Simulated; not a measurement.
TaS$_{2}$, DFT, LDA, all-electron LAPW, scalar-relativistic, run on 1 thread of Intel(R) Xeon(R) 6975P-C (Granite Rapids) on a shared host.

The geometry is COD entry 1537360, unchecked; take it as a test cell. It differs from other determinations. The listed cell was then made from it by scaling, straining or moving an atom.

Command: `dft run input.yaml --threads 1 --pin off --max-ram 6144MiB --backend cpu --events-out ev --progress --plain --runs-dir out`

```yaml
crystal:
  lattice:
    - [3.3500021206, -0.0167500106, -0.0167500106]
    - [-1.689506995, 2.9095619445, -0.0061309294]
    - [-0.0293, -0.0293, 5.86]
  atoms:
    - { symbol: Ta, position: [0.0, 0.0, 0.0] }
    - { symbol: S, position: [0.3333333333, 0.6666666667, 0.25] }
    - { symbol: S, position: [0.6666666667, 0.3333333333, 0.75] }
kpoints:
  mp_grid: { grid: [9, 9, 5] }
  band_path:
    path:
      - [0.0, 0.0, 0.0]
      - [0.0, 0.0, 0.5]
      - [-0.5, 0.5, 0.0]
      - [0.0, 0.0, 0.0]
      - [0.0, -0.5, 0.0]
      - [-0.5, 0.0, 0.5]
      - [0.0, 0.0, 0.0]
      - [-0.5, 0.0, 0.0]
      - [0.0, -0.5, 0.5]
    npoints: 5
scf:
  occupations: { method: fermi_dirac, width: 0.03 }
hamiltonian:
  xc: lda
  pseudopotentials: { kind: all_electron, lapw: { basis_error: 0.001 } }
output:
  forces: true
  stress: true
  eigenvalues: true
```

Task: How large is the problem that the program sets up?

Result: 203 irreducible k-points, 635 plane waves at Γ, 43 bands.

Task: About how long does it take, and how much memory does it use?

Result: 63 s of wall time for 8 SCF iterations, with a peak of 1.1 GiB. Times on shared machines scatter by tens of per cent.
